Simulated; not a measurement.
## CaNi2: single point with PBE

Crystal: CaNi2.

```
Ni Ca
1.0
     0.00000    3.56266    3.56266
     3.56266    0.00000    3.56266
     3.56266    3.56266    0.00000
Ni Ca
4 2
Direct
  0.12500 0.12500 0.62500
  0.12500 0.62500 0.12500
  0.62500 0.12500 0.12500
  0.12500 0.12500 0.12500
  0.75000 0.75000 0.75000
  0.50000 0.50000 0.50000
```

The cell is a database's computed one.

```
Program             : unnamed code
Task                : single point
Functional          : PBE
Potentials or basis : built-in PAW
Cutoff              : 420 eV (not typed: the program's choice for these potentials)
k mesh              : 7 × 7 × 7
Occupations         : gaussian, width 0.014 eV
Spin                : collinear spin, ferromagnetic start
Starting moments    : [1.0, 1.0, 1.0, 1.0, 0.0, 0.0] μB
```

* Pressure: 3.0 GPa
* Band gap on the k mesh: none (metal or under the smearing width)
* Net moment: 0.60 μB per cell
* Absolute moment: 0.69 μB per cell
* Site moments: Ni +0.16; Ca -0.01 μB

Levels at points of the mesh, in eV from the Fermi level:
Spin up:
| k point | band 44 | band 45 | band 46 | band 47 | band 48 | band 49 |
| --- | --- | --- | --- | --- | --- | --- |
| (0.00, 0.00, 0.00) | 0.04 | 0.04 | 0.49 | 0.49 | 0.61 | 0.61 |
Spin down:
```
           k point  band 44  band 45  band 46  band 47  band 48  band 49
(0.00, 0.00, 0.00)     0.24     0.24     0.48     0.48     0.60     0.60
```

Run time: 23 s on 2 threads of Intel(R) Xeon(R) Processor @ 2.50GHz (Skylake/Cascade Lake), with other jobs on the host, peak memory 0.56 GiB.
